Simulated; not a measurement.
**CrF$_{3}$: input and output of an SCF run**

CrF$_{3}$ is taken as a measured crystal structure (space group R-3c), 8 atoms in the cell. Source: COD entry 2102659, which need not be the ambient phase.

Level of theory: DFT, PBEsol, PAW, plane waves, scalar-relativistic (development build ahead of 0.2.0).

Input file:

```yaml
crystal:
  lattice:
    - [2.31325075, 1.33555594, 4.38767]
    - [-2.31325075, 1.33555594, 4.38767]
    - [0.0, -2.67111189, 4.38767]
  atoms:
    - { symbol: Cr, position: [0.5, 0.5, 0.5], spin: 2.0 }
    - { symbol: Cr, position: [0.0, 0.0, 0.0], spin: 2.0 }
    - { symbol: F, position: [0.409, 0.091, 0.75] }
    - { symbol: F, position: [0.75, 0.409, 0.091] }
    - { symbol: F, position: [0.091, 0.75, 0.409] }
    - { symbol: F, position: [0.591, 0.909, 0.25] }
    - { symbol: F, position: [0.25, 0.591, 0.909] }
    - { symbol: F, position: [0.909, 0.25, 0.591] }
magnetization:
  spin_polarized: true
  initial_magnetization: 4
  spin_locking: { lock_magnetization: hard }
hamiltonian:
  xc: pbesol
  pseudopotentials: { kind: paw }
basis:
  ecutwfc: 420
kpoints:
  mp_grid: { grid: [5, 5, 5] }
scf:
  occupations: { method: gaussian, width: 0.05 }
  lower_state_search: "off"
  max_iter: 150
output:
  forces: true
  stress: true
```

Program output, abridged:

```
Warning: output.stress: scf.convergence.dr2_threshold = 1e-7 eV (the SCF's general default) is looser than the 8e-10 eV advised for a printed stress (1e-10 eV for each atom of the cell: 8). [...]
Pseudopotentials: kind: paw
Pseudopotential: Cr, paw, valence charge 14, recommended cutoff 420 eV (normal), Cr.paw
Pseudopotential: F, paw, valence charge 7, recommended cutoff 420 eV (normal), F.paw
Functional definition: PBEsol
Crystal: 8 atoms, lattice volume = 81.334 Å³
Basis set: ecut = 420 eV, 1605 PW (Γ), exchange–correlation on 72×72×72 points (8 copies of the dense FFT grid, shifted against one another)
Bands: 45, of which v1, the nominal top of the filled ones, is band 35 counted from 1 (34 counted from 0)
Symmetry: 12 space group operations
Space group: R-3c (ITA 167), of the structure as read, at distance tolerance 4.3e-5 Å
Magnetic group: BNS 167.103 (UNI 1333), of the structure as read, at distance tolerance 4.3e-5 Å
k-points: 19 of 125
Non-local potential: Cr, projectors of the file, l = 0: 3, l = 1: 2, l = 2: 3, l = 3: 1
Non-local potential: F, projectors of the file, l = 0: 2, l = 1: 2, l = 2: 1
PAW frozen core: Cr, regenerated for the run's functional, and the local potential with it (the file was generated under x = pbe(κ = 0.804, μ = 0.2195149727645171), c = pbe(β = 0.06672455060314922))
PAW frozen core: F, regenerated for the run's functional, and the local potential with it (the file was generated under x = pbe(κ = 0.804, μ = 0.2195149727645171), c = pbe(β = 0.06672455060314922))
Initial density: superposition of atomic densities (chi_scale 0.1, normalization cell, long waves kept (reshape's long-wave potential 0.02 eV rms))
Starting moments: Σ|m| = 4 μB on 2 of 8 sites
Initial wavefunctions: pseudopotential atomic-orbital guess
Functional: x = pbesol(κ = 0.804, μ = 0.12345679012345678), c = pbesol(β = 0.046)
SCF iter   1: F=—  HF=-11508.448779 eV  |F-HF|=—  |Δ(HF+E_count)|=         —  Δρ=1.27e-1 (↑1.20e-1 ↓1.27e-1)  dr2=4.78e1  dr2_m=1.98e-1  M=4.000 μB ∫|m|=4.127 μB  β_m=0.30  ethr=3.10e-3  ⟨swp⟩=6.4  Hψ=6406  notcnv=0  defer=1
preconditioner: auto → Kerker (q_TF=auto, 2.661 Å⁻¹)  [metal: Δε(μ)=0.017 eV  Ē_g=12.245 eV  σ=0.050 eV  W_gap=0.20  n_scr=20 (ndim 8)  ℏωp=30.3 eV  f_vac=0.023  D(μ)=9.48/eV (n_scr^D=138)]
spin=Collinear: Kerker preconditioning applied to the charge; magnetization (m = ρ↑ − ρ↓) channel mixes plain (no charge-response kernel on spin).
SCF iter   2: F=—  HF=-11502.554422 eV  |F-HF|=—  |Δ(HF+E_count)|=    5.89e0  Δρ=3.57e-2 (↑3.57e-2 ↓1.70e-2)  dr2=7.92e-1  dr2_m=2.01e-1  M=4.000 μB ∫|m|=4.100 μB  β_m=0.29  ethr=3.10e-3  ⟨swp⟩=3.0  Hψ=3864  notcnv=0  defer=104
SCF iter   3: F=—  HF=-11502.837833 eV  |F-HF|=—  |Δ(HF+E_count)|=   2.83e-1  Δρ=2.61e-2 (↑2.61e-2 ↓1.32e-2)  dr2=5.11e-1  dr2_m=1.16e-1  M=4.000 μB ∫|m|=4.099 μB  β_m=0.65  ethr=1.13e-3  ⟨swp⟩=2.0  Hψ=2330  notcnv=0  defer=104
SCF iter   4: F=—  HF=-11503.323853 eV  |F-HF|=—  |Δ(HF+E_count)|=   4.86e-1  Δρ=5.97e-3 (↑5.20e-3 ↓5.97e-3)  dr2=4.17e-2  dr2_m=1.48e-2  M=4.000 μB ∫|m|=4.090 μB  β_m=0.82  ethr=7.30e-4  ⟨swp⟩=2.8  Hψ=3651  notcnv=0  defer=104
SCF iter   5: F=—  HF=-11503.364162 eV  |F-HF|=—  |Δ(HF+E_count)|=   4.03e-2  Δρ=3.03e-3 (↑1.42e-3 ↓3.03e-3)  dr2=6.82e-3  dr2_m=2.20e-3  M=4.000 μB ∫|m|=4.087 μB  β_m=0.91  ethr=5.96e-5  ⟨swp⟩=2.0  Hψ=3070  notcnv=0  defer=104
SCF iter   6: F=—  HF=-11503.369833 eV  |F-HF|=—  |Δ(HF+E_count)|=   5.67e-3  Δρ=1.22e-3 (↑1.22e-3 ↓9.26e-4)  dr2=2.35e-3  dr2_m=7.65e-5  M=4.000 μB ∫|m|=4.088 μB  β_m=0.86  ethr=9.74e-6  ⟨swp⟩=2.0  Hψ=3263  notcnv=0  defer=104
SCF iter   7: F=—  HF=-11503.369731 eV  |F-HF|=—  |Δ(HF+E_count)|=   1.03e-4  Δρ=4.64e-4 (↑4.64e-4 ↓4.26e-4)  dr2=7.16e-4  dr2_m=5.50e-6  M=4.000 μB ∫|m|=4.088 μB  β_m=0.93  ethr=3.36e-6  ⟨swp⟩=1.1  Hψ=1713  notcnv=0  defer=104
SCF iter   8: F=—  HF=-11503.369784 eV  |F-HF|=—  |Δ(HF+E_count)|=   5.34e-5  Δρ=1.50e-4 (↑1.21e-4 ↓1.50e-4)  dr2=7.36e-5  dr2_m=2.54e-6  M=4.000 μB ∫|m|=4.088 μB  β_m=0.96  ethr=1.02e-6  ⟨swp⟩=2.0  Hψ=1756  notcnv=0  defer=104
SCF iter   9: F=—  HF=-11503.369793 eV  |F-HF|=—  |Δ(HF+E_count)|=   8.46e-6  Δρ=2.64e-5 (↑2.25e-5 ↓2.64e-5)  dr2=1.05e-6  dr2_m=5.42e-8  M=4.000 μB ∫|m|=4.088 μB  β_m=0.98  ethr=1.05e-7  ⟨swp⟩=2.0  Hψ=2418  notcnv=0  defer=104
SCF iter  10: F=—  HF=-11503.369793 eV  |F-HF|=—  |Δ(HF+E_count)|=   2.62e-9  Δρ=1.01e-5 (↑1.01e-5 ↓9.80e-6)  dr2=1.54e-7  dr2_m=7.78e-9  M=4.000 μB ∫|m|=4.088 μB  β_m=0.89  ethr=1.50e-9  ⟨swp⟩=2.0  Hψ=2642  notcnv=0  defer=104
SCF iter  11: F=-11503.369793 eV  HF=-11503.369793 eV  |F-HF|=3.61e-9  |Δ(HF+E_count)|=   2.77e-8  Δρ=1.78e-6 (↑1.78e-6 ↓1.50e-6)  dr2=5.29e-9  dr2_m=4.92e-10  M=4.000 μB ∫|m|=4.088 μB  ethr=1.43e-10  ⟨swp⟩=4.0  Hψ=5058  notcnv=0
SCF 1 converged in 11 iterations: F = -11503.369793 eV  dr2 = 5.29e-9
  greatest PAW one-centre occupation: 1.000 electrons in one spin orbital (limit 2), on the Cr atom at site 1 (counted from 0), in its partial waves of l = 0
SCF converged after 11 iterations
Stability checked in part: among states of this total moment the steps that led to this state did not find it unstable. No probe was made; neither looks for a lower state of another moment (fixed_total_moment; see scf.lower_state_search)
Magnetization: 4.0000 μB (37.0000 up, 33.0000 down)
Absolute magnetization: 4.0969 μB (∫|ρ↑−ρ↓|, with the PAW one-centre terms)
Spin contamination: 0.0912 ħ² per cell (⟨S²⟩ above its minimum at these occupations)
Per-site moments (μB) at R_I (Å): [(1.5650, 0.7748), (1.5650, 0.7748), (0.0179, 0.7748), (0.0179, 0.7748), (0.0179, 0.7748), (0.0179, 0.7748), (0.0179, 0.7748), (0.0179, 0.7748)]
Free energy (F): -11503.369793 eV
Harris-Foulkes:  -11503.369793 eV  (|F-HF|=3.61e-9)
Internal energy: -11503.357259 eV  (E = F + TS)
E sigma→0 (E₀):  -11503.363526 eV
Entropy (-TS):   -0.012534 eV (-1.567 meV/atom)
Fermi energy:    8.683551 (↑ 8.196746, ↓ 9.170356) eV
--- Per-component energies (eV) ---
  E_band       = -750.634514
  E_kinetic    = 1916.578255
  E_local      = -6787.144431  (includes V_loc(G=0)·N_el)
  E_nonlocal   = 607.338526
  E_hartree    = 2669.108761
  E_xc         = -743.794814
  E_vxc        = -956.875393  (∫ρ·V_xc dr)
  E_paw        = -3495.950889  (= ΣΔE_a)
  E_vpaw       = -868.759457  (= ΣTr[D̂ρ^β])
  E_aug_tail   = 0.013410  (compensation charges beyond the density's cutoff)
  E_ewald      = -5670.080731
  E_core_change = 0.574655  (= ΣΔE_core)
  E_smearing   = -0.012534  (= −TS)
  E_closure    = -0.000000  (closes the sum)
  Σ components = -11503.369793   (vs F -11503.369793, Δ=0.00e0)
--- Forces (eV/Å), atoms counted from 1 ---
  atom   1  Cr     0.00000000     0.00000000     0.00000000
  atom   2  Cr     0.00000000    -0.00000000     0.00000000
  atom   3  F     -0.08344480     0.00000000    -0.00000000
  atom   4  F      0.04172240    -0.07226532    -0.00000000
  atom   5  F      0.04172240     0.07226532     0.00000000
  atom   6  F      0.08344480    -0.00000000     0.00000000
  atom   7  F     -0.04172240     0.07226532     0.00000000
  atom   8  F     -0.04172240    -0.07226532    -0.00000000
  max |Σ_I F_I| component: 1.39e-17 eV/Å
--- Stress (GPa, compression-positive) ---
        6.850464       0.000000       0.000000
        0.000000       6.850464       0.000000
        0.000000       0.000000       6.179659
  P = ⅓ Tr σ = 6.6269 GPa (66.269 kbar)
```

A semilocal functional without U tends to delocalise d and f electrons, and can give a metal where the real compound is an insulator. For a metal this mesh leaves errors of several meV/atom.

The run took 5.5 s on 2 threads of AMD EPYC 7R43 64-Core Processor, on a shared host, peak memory 0.47 GiB.
